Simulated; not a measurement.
**CuO: checking an input**

System: CuO, an experimental structure (space group C2/c); the cell holds 4 atoms. Source: COD entry 1011148, which need not be the ambient phase.

All numbers below come from DFT, PBE, PAW, plane waves, scalar-relativistic in a development build ahead of 0.2.0.

```yaml
crystal:
  lattice:
    - [2.3265, -1.705, 0.0]
    - [2.3265, 1.705, 0.0]
    - [-0.8413, 0.0, 5.03824]
  atoms:
    - { symbol: Cu, position: [0.0, 0.5, 0.0] }
    - { symbol: Cu, position: [0.5, 0.0, 0.5] }
    - { symbol: O, position: [0.084, 0.916, 0.75] }
    - { symbol: O, position: [0.916, 0.084, 0.25] }
hamiltonian:
  xc: pbe
  pseudopotentials: { kind: paw }
basis:
  ecutwfc: 420
kpoints:
  mp_grid: { grid: [7, 7, 4] }
scf:
  occupations: { method: gaussian, width: 0.1 }
  lower_state_search: "off"
  n_extra_bands: 0
  max_iter: 100
output:
  forces: true
  stress: true
```

A semilocal functional without U tends to delocalise d and f electrons, and can give a metal where the real compound is an insulator.

Command:
```sh
dft run input.yaml --threads 2 --pin off --max-ram 5120MiB --backend cpu --events-out ev --progress --plain --runs-dir out
```

Machine: 2 threads of Arm Neoverse V1 (shared host).

Task: Does the program run this input?

Result: No, it refuses it: inconsistent input (scf.n_extra_bands, scf.occupations.method): n_bands = 25 leaves no empty band above the 25 bands per channel that the deck's 50 electrons occupy, and the occupations search for the Fermi level (a smearing at a finite width, or tetrahedra): a level found among occupied bands alone can fill a metal as an insulator [...]

Task: What has to change?

Result: The setting at fault is “0 bands beyond the filled ones”: with Gaussian smearing of 0.1 eV and the automatic number of bands the same cell converges in 7 iterations, with no gap on the k-mesh. Changes that cure it: 12 bands beyond the filled ones (7 iterations).
